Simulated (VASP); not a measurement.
# Al6Ru (Cmcm) in VASP: electric field gradients with PBE

Aim: the electric field gradients of Al6Ru with PBE.

All numbers are computed with VASP 6.6.1; they aren't measurements. Logs are shortened: lines on timing, memory, paths and dates and some standing lists are left out, and cuts for length are marked.

## (1) The crystal as given

It takes space group Cmcm (No. 63, orthorhombic). The conventional cell has a = 7.460 Å, b = 6.520 Å, c = 8.913 Å, α = 90.00°, β = 90.00°, γ = 90.00°. Around Al (site symmetry 2) lie 2 Ru at 2.62 Å and 9 Al at 2.70 to 2.96 Å. Al (site symmetry m) has 1 Ru at 2.50 Å and 6 Al at 2.56 to 2.83 Å as nearest neighbours. Al (site symmetry m) is surrounded by 2 Ru at 2.56 to 2.62 Å and 5 Al at 2.70 to 2.92 Å. Ru (site symmetry m2m) is surrounded by 10 Al at 2.50 to 2.62 Å.

The cell comes from a database or a generator and needn't be the stable form of this composition.

## (2) Electric field gradients, PBE

Contents of INCAR:

```
SYSTEM = Al6Ru
PREC = Accurate
ENCUT = 520
EDIFF = 1E-8
ISMEAR = -1
SIGMA = 0.05
LREAL = .False.
LASPH = .True.
NELM = 100
ALGO = Fast
ISIF = 2
LWAVE = .False.
LCHARG = .False.
GGA = PE
LEFG = .True.
NBANDS = 45
```

Contents of KPOINTS:

```
Automatic mesh
0
Gamma
  6 6 4
  0 0 0
```

Contents of POSCAR:

```
Al6Ru
1.0
    3.7297716873     -3.2601280980      0.0000000000
    3.7297716873      3.2601280980      0.0000000000
    0.0000000000      0.0000000000      8.9130046800
Al Ru
12 2
Direct
    0.3190148800      0.3190148800      0.0000000000
    0.6809851200      0.6809851200      0.5000000000
    0.6809851200      0.6809851200      0.0000000000
    0.3190148800      0.3190148800      0.5000000000
    0.8571994000      0.1428006000      0.0984101400
    0.1428006000      0.8571994000      0.5984101400
    0.8571994000      0.1428006000      0.4015898600
    0.1428006000      0.8571994000      0.9015898600
    0.0210455800      0.6172270000      0.2500000000
    0.9789544200      0.3827730000      0.7500000000
    0.3827730000      0.9789544200      0.2500000000
    0.6172270000      0.0210455800      0.7500000000
    0.5350265800      0.4649734200      0.2500000000
    0.4649734200      0.5350265800      0.7500000000
```

Potentials or basis: VASP PAW PBE potentials, release 64 (Al, Ru_pv).

Started as:

```sh
$ cat potpaw_PBE.64/Al/POTCAR potpaw_PBE.64/Ru_pv/POTCAR > POTCAR
$ mpirun -np 1 vasp_std > vasp.out
```

OUTCAR:

```text
SYSTEM = Al6Ru
   PREC = Accurate
   ENCUT = 520
   EDIFF = 1E-8
   ISMEAR = -1
   LREAL = .False.
   LASPH = .True.
   NELM = 100
   ISIF = 2
   GGA = PE

 ion  position               nearest neighbor table
   1  0.319  0.319  0.000-  13 2.62  14 2.62   3 2.70   5 2.70   8 2.70  10 2.79  11 2.79   8 2.83
                             5 2.83   9 2.96  12 2.96
   2  0.681  0.681  0.500-  13 2.62  14 2.62   4 2.70   6 2.70   7 2.70   9 2.79  12 2.79   7 2.83
                             6 2.83  11 2.96  10 2.96
   3  0.681  0.681  0.000-  13 2.62  14 2.62   1 2.70   5 2.70   8 2.70   9 2.79  12 2.79   5 2.83
                             8 2.83  11 2.96  10 2.96
   4  0.319  0.319  0.500-  13 2.62  14 2.62   2 2.70   6 2.70   7 2.70  10 2.79  11 2.79   6 2.83
                             7 2.83   9 2.96  12 2.96
   5  0.857  0.143  0.098-  13 2.50   8 2.56   1 2.70   3 2.70   7 2.70   3 2.83   1 2.83   9 2.92
                            11 2.92   9 2.95  11 2.95
   6  0.143  0.857  0.598-  14 2.50   7 2.56   2 2.70   4 2.70   8 2.70   2 2.83   4 2.83  10 2.92
                            12 2.92  10 2.95  12 2.95
   7  0.857  0.143  0.402-  13 2.50   6 2.56   2 2.70   4 2.70   5 2.70   2 2.83   4 2.83   9 2.92
                            11 2.92   9 2.95  11 2.95
   8  0.143  0.857  0.902-  14 2.50   5 2.56   1 2.70   3 2.70   6 2.70   3 2.83   1 2.83  10 2.92
                            12 2.92  10 2.95  12 2.95
   9  0.021  0.617  0.250-  13 2.56  13 2.62  11 2.70   2 2.79   3 2.79   5 2.92   7 2.92   5 2.95
                             7 2.95   1 2.96   4 2.96
  10  0.979  0.383  0.750-  14 2.56  14 2.62  12 2.70   4 2.79   1 2.79   8 2.92   6 2.92   8 2.95
                             6 2.95   2 2.96   3 2.96
  11  0.383  0.979  0.250-  13 2.56  13 2.62   9 2.70   4 2.79   1 2.79   7 2.92   5 2.92   5 2.95
                             7 2.95   2 2.96   3 2.96
  12  0.617  0.021  0.750-  14 2.56  14 2.62  10 2.70   2 2.79   3 2.79   6 2.92   8 2.92   8 2.95
                             6 2.95   1 2.96   4 2.96
  13  0.535  0.465  0.250-   5 2.50   7 2.50  11 2.56   9 2.56   4 2.62   1 2.62   2 2.62   3 2.62
                            11 2.62   9 2.62
  14  0.465  0.535  0.750-   6 2.50   8 2.50  10 2.56  12 2.56   4 2.62   1 2.62   2 2.62   3 2.62
                            12 2.62  10 2.62

  LATTYP: Found a base centered orthorhombic cell.
 ALAT       =     6.5202561960
 B/A-ratio  =     1.1440567902
 C/A-ratio  =     1.3669715441

  Lattice vectors:

 A1 = (  -3.7297716873,  -3.2601280980,   0.0000000000)
 A2 = (   3.7297716873,  -3.2601280980,   0.0000000000)
 A3 = (   0.0000000000,   0.0000000000,   8.9130046800)

Analysis of symmetry for initial positions (statically):
=====================================================================
 Subroutine PRICEL returns:
 Original cell was already a primitive cell.

 Routine SETGRP: Setting up the symmetry group for a
 base centered orthorhombic supercell.

[... 1359 lines left out ...]
      3.72977      2.32903      5.33363        -0.000000      0.053127     -0.043720
      3.72977     -2.32903      3.57937        -0.000000     -0.053127      0.043720
      3.72977      2.32903      8.03587        -0.000000      0.053127      0.043720
      2.38061      1.94363      2.22825         0.060302      0.046082     -0.000000
      5.07893     -1.94363      6.68475        -0.060302     -0.046082     -0.000000
      5.07893      1.94363      2.22825        -0.060302      0.046082     -0.000000
      2.38061     -1.94363      6.68475         0.060302     -0.046082     -0.000000
      3.72977     -0.22838      2.22825        -0.000000      0.026471     -0.000000
      3.72977      0.22838      6.68475        -0.000000     -0.026471      0.000000
 -----------------------------------------------------------------------------------
    total drift:                               -0.000000     -0.000000     -0.000000

  FREE ENERGIE OF THE ION-ELECTRON SYSTEM (eV)
  ---------------------------------------------------
  free  energy   TOTEN  =       -67.8257141469 eV

  energy  without entropy=      -67.7913076721  energy(sigma->0) =      -67.80851091

 Electric field gradients (V/A^2)
---------------------------------------------------------------------
 ion       V_xx      V_yy      V_zz      V_xy      V_xz      V_yz
---------------------------------------------------------------------
   1      -6.283    24.452   -18.168    -0.000    -0.000     0.210
   2      -6.283    24.452   -18.168     0.000     0.000    -0.210
   3      -6.283    24.452   -18.168    -0.000    -0.000     0.210
   4      -6.283    24.452   -18.168     0.000     0.000    -0.210
   5       6.780   -13.844     7.064     0.000    -0.000   -21.997
   6       6.780   -13.844     7.064    -0.000     0.000    21.997
   7       6.780   -13.844     7.064     0.000     0.000    21.997
   8       6.780   -13.844     7.064     0.000    -0.000   -21.997
   9     -15.440   -10.252    25.692    25.160     0.000     0.000
  10     -15.440   -10.252    25.692    25.160     0.000    -0.000
  11     -15.440   -10.252    25.692   -25.160     0.000    -0.000
  12     -15.440   -10.252    25.692   -25.160     0.000    -0.000
  13      26.749   -12.124   -14.625     0.000     0.000    -0.000
  14      26.749   -12.124   -14.625    -0.000    -0.000    -0.000
---------------------------------------------------------------------

 Electric field gradients after diagonalization (V/A^2)
 (convention: |V_zz| > |V_xx| > |V_yy|)
----------------------------------------------------------------------
 ion       V_xx      V_yy      V_zz     asymmetry (V_yy - V_xx)/ V_zz
----------------------------------------------------------------------
   1     -18.169    -6.283    24.453       0.486
   2     -18.169    -6.283    24.453       0.486
   3     -18.169    -6.283    24.453       0.486
   4     -18.169    -6.283    24.453       0.486
   5      20.964     6.780   -27.745       0.511
   6      20.964     6.780   -27.745       0.511
   7      20.964     6.780   -27.745       0.511
   8      20.964     6.780   -27.745       0.511
   9      25.692    12.447   -38.139       0.347
  10      25.692    12.447   -38.139       0.347
  11      25.692    12.447   -38.139       0.347
  12      25.692    12.447   -38.139       0.347
  13     -14.625   -12.124    26.749       0.094
  14     -14.625   -12.124    26.749       0.094
----------------------------------------------------------------------

           NMR quadrupolar parameters

 Cq : quadrupolar parameter    Cq=e*Q*V_zz/h
 eta: asymmetry parameters     (V_yy - V_xx)/ V_zz
 Q  : nuclear electric quadrupole moment in mb (millibarn)
----------------------------------------------------------------------
 ion       Cq(MHz)       eta       Q (mb)
----------------------------------------------------------------------
   1       0.059       0.486       1.000
   2       0.059       0.486       1.000
   3       0.059       0.486       1.000
   4       0.059       0.486       1.000
   5      -0.067       0.511       1.000
   6      -0.067       0.511       1.000
   7      -0.067       0.511       1.000
   8      -0.067       0.511       1.000
   9      -0.092       0.347       1.000
  10      -0.092       0.347       1.000
  11      -0.092       0.347       1.000
  12      -0.092       0.347       1.000
  13       0.065       0.094       1.000
  14       0.065       0.094       1.000
----------------------------------------------------------------------
```

OSZICAR:

```text
N       E                     dE             d eps       ncg     rms          rms(c)
[... 17 lines left out ...]
RMM:  18    -0.678257147374E+02    0.45037E-07   -0.22366E-07  4513   0.143E-03    0.881E-03
RMM:  19    -0.678257147026E+02    0.34771E-07   -0.26210E-08  2842   0.633E-04    0.820E-03
RMM:  20    -0.678257145264E+02    0.17621E-06   -0.16654E-08  2477   0.551E-04    0.578E-03
RMM:  21    -0.678257143075E+02    0.21889E-06   -0.80406E-08  3601   0.113E-03    0.210E-03
RMM:  22    -0.678257142618E+02    0.45685E-07   -0.55551E-09  2329   0.304E-04    0.173E-03
RMM:  23    -0.678257141627E+02    0.99087E-07   -0.11576E-08  2303   0.427E-04    0.234E-04
RMM:  24    -0.678257141452E+02    0.17480E-07   -0.31234E-09  2198   0.184E-04    0.129E-04
RMM:  25    -0.678257141469E+02   -0.16717E-08   -0.75343E-10  1603   0.112E-04
   1 F= -.67825714E+02 E0= -.67808511E+02  d E =-.344065E-01
```

Wall time 5.2 min (1 thread of Intel Xeon 6975P-C (Granite Rapids), shared host); peak memory 0.5 GiB.

Results:

```
Free energy            : -67.8257 eV
Pressure               : 3.0 GPa
Largest force          : 0.076 eV/Å
Band gap on the k mesh : none (metal or under the smearing width)
```

Forces on the atoms (eV/Å):
```
Al  -0.039  0.000  0.000
Al   0.039  0.000  0.000
Al   0.039  0.000  0.000
Al  -0.039  0.000  0.000
Al   0.000 -0.053 -0.044
Al   0.000  0.053 -0.044
Al   0.000 -0.053  0.044
Al   0.000  0.053  0.044
Al   0.060  0.046  0.000
Al  -0.060 -0.046  0.000
Al  -0.060  0.046  0.000
Al   0.060 -0.046  0.000
Ru   0.000  0.026  0.000
Ru   0.000 -0.026  0.000
```

Stress tensor (GPa, compression positive):
```
2.53 0.00 0.00
0.00 3.23 0.00
0.00 0.00 3.24
```

Electric field gradients, principal values (V/Å²):
```tsv
atom	Vxx	Vyy	Vzz
1 Al	-6.283	-18.169	24.453
2 Al	-6.283	-18.169	24.453
3 Al	-6.283	-18.169	24.453
4 Al	-6.283	-18.169	24.453
5 Al	6.780	20.964	-27.745
6 Al	6.780	20.964	-27.745
7 Al	6.780	20.964	-27.745
8 Al	6.780	20.964	-27.745
9 Al	12.447	25.692	-38.139
10 Al	12.447	25.692	-38.139
11 Al	12.447	25.692	-38.139
12 Al	12.447	25.692	-38.139
13 Ru	-12.124	-14.625	26.749
14 Ru	-12.124	-14.625	26.749
```
